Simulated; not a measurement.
# Hf$_{2}$N$_{2}$O: moving Hf off its site

Hf$_{2}$N$_{2}$O, Cc, a = 9.314 Å, b = 5.495 Å, c = 5.806 Å, β = 123.4°. The structure is a Materials Project entry; whether it is the stable form wasn't checked. The program: PBEsol, PAW, 420 eV, Γ-centred 6×6×6 mesh on 10 atoms, Gaussian smearing 0.05 eV; no spin polarisation.

```
CELL_PARAMETERS angstrom
4.65695 -2.74761 0.00292
4.65695 2.74761 0.00292
-3.19543 0.00000 4.84732
ATOMIC_POSITIONS crystal
Hf 0.67035 0.13432 0.42702
Hf 0.84969 0.37114 0.07080
Hf 0.13432 0.67035 0.92702
Hf 0.37114 0.84969 0.57080
N 0.04058 0.94903 0.73537
N 0.94903 0.04058 0.23537
N 0.54531 0.74574 0.25305
N 0.74574 0.54531 0.75305
O 0.25167 0.44218 0.26375
O 0.44218 0.25167 0.76375
```

Atom 1 (Hf) moves by x along the unit vector (1.000, 0.000, 0.000), with its periodic images; all else is held. y is the free energy of the cell over the start, F the force along the path summed over the moved atoms.

| x (Å) | y (meV) | F (eV/Å) |
| --- | --- | --- |
| -0.200 | ? | ? |
| -0.160 | 239.8 | 3.03 |
| -0.120 | 134.3 | 2.25 |
| -0.040 | 14.9 | 0.75 |
| 0.000 | 0.0 | 0.00 |
| 0.080 | 61.0 | -1.54 |
| 0.160 | 249.7 | -3.21 |
| 0.200 | 395.7 | -4.10 |

Task: Fit y = c2 x² + c3 x³ + c4 x⁴ to the energies of the other rows, give the force constant, and predict energy and force of the missing row.

Result: Least squares on the rows shown. y = 9388.2 x² + 1206.8 x³ + 6602.2 x⁴. The force constant is 2 c2 = 18.8 eV/Å² (for all images moving together, not for a lone atom). The force −dy/dx at the missing row is 3.82 eV/Å (computed 3.85). At x = -0.200 the fit asked for gives 376.4 meV. The run gave 377.2 meV, so the fit is 0.8 meV too low, a small miss on the scale of the series.

Spin–orbit coupling is left out, which can shift energies with elements as heavy as these.

Cost: 8 runs of about 9 core-minutes in all, on Intel Xeon 6975P-C (Granite Rapids) (shared hosts).

The well is nearly harmonic, with a modest asymmetry: displacement to +0.160 Å costs 249.7 meV against 239.8 meV at -0.160 Å, and the restoring force is likewise larger on the positive side. The listed coordinates suggest why. Moving along +x pushes Hf towards its shortest Hf–N contact, whereas on the opposite side there is a distinctly longer Hf–O contact, so short-range repulsion rises faster in the positive direction. The positive quartic term adds stiffening both ways.

The large curvature fits formally d⁰ Hf(IV) held by strongly polar bonds to nitride and oxide, in which N 2p and O 2p states mix with empty Hf 5d states. The vanishing force at the origin together with the positive curvature shows a minimum along this line, with no sign of off-centring within the sampled range. That doesn't establish dynamical stability: the force constant belongs to a frozen surrounding lattice, and letting the anions and the other Hf atoms respond could only lower the energy cost of a given displacement.
